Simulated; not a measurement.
**PtSeS under changes of volume**

One of the cells (21.242 Å³/atom); the others are scaled copies at fixed shape and fractional positions:

```
CELL_PARAMETERS angstrom
3.68248 0.00000 0.00000
-1.84124 3.18912 0.00000
0.00000 0.00000 5.42638
ATOMIC_POSITIONS crystal
Pt 0.33333 0.66667 0.00807
Se 0.00000 0.00000 0.76167
S 0.66667 0.33333 0.23026
```

The cell comes from a database or a generator and needn't be the stable form of this composition.

| Property | Result |
| --- | --- |
| Program | unnamed code |
| Functional | LDA |
| Potentials or basis | all-electron LAPW, scalar-relativistic |
| Cutoff | 288 eV (chosen from the basis error) |
| Basis error allowed | 0.002 eV/atom |
| k mesh | 8 × 8 × 5 |
| Occupations | fermi-dirac, width 0.05 eV |
| Spin | no spin polarisation |

```csv
volume (Å³/atom),energy over the lowest point (meV/atom),pressure (GPa),gap on the mesh (eV),largest force (eV/Å)
19.968,0.00,-0.1,0.56,0.182
20.393,3.90,-2.8,0.53,0.145
20.817,14.63,-5.2,0.50,0.398
21.242,31.40,-7.4,0.47,0.651
21.667,53.48,-9.2,0.45,0.881
22.092,80.25,-10.9,0.42,1.091
22.517,?,?,?,?
```

Question: What does the run at 22.517 Å³/atom give?

Answer: Energy over the lowest point 111.13 meV/atom; pressure -12.3 GPa; gap on the mesh 0.40 eV; largest force 1.283 eV/Å.

Worked out: A Birch-Murnaghan fit of order 3 (a polynomial in V^(-2/3)) to the other rows has its minimum at 19.96 Å³/atom, just outside them, with B0 = V·E''(V) = 138 GPa and B' = 4.9 at fixed shape and positions, which overstates the stiffness. It gives 111.12 meV/atom at 22.517 Å³/atom, against the run's 111.13, and -dE/dV = -12.4 GPa, against -12.3. A straight line through the other rows of the gap, of slope -1.37 eV per unit of ln V, extrapolates to 0.39 eV, against the run's 0.40.

Energies are extrapolated to zero smearing.

Caveats: spin-orbit coupling is left out, which moves the levels of the heavy elements; an odd mesh through Γ misses points on the zone boundary, where band edges often lie; forces of over 1 eV/Å show positions far from the minimum, so gaps and moduli don't describe the material at rest (some runs).

Time and hardware: 7 timed runs behind this (LDA single point; inputs of 3 atoms) took 28 to 44 s of wall time each (median 40 s), on 2 threads of AMD EPYC 7R43 (Zen 3). Launch command: `dft run input.yaml --threads 2 --pin off --max-ram 6144MiB --backend cpu --events-out ev --progress --plain --runs-dir out`. The hosts were shared with other jobs. The program was a development build.
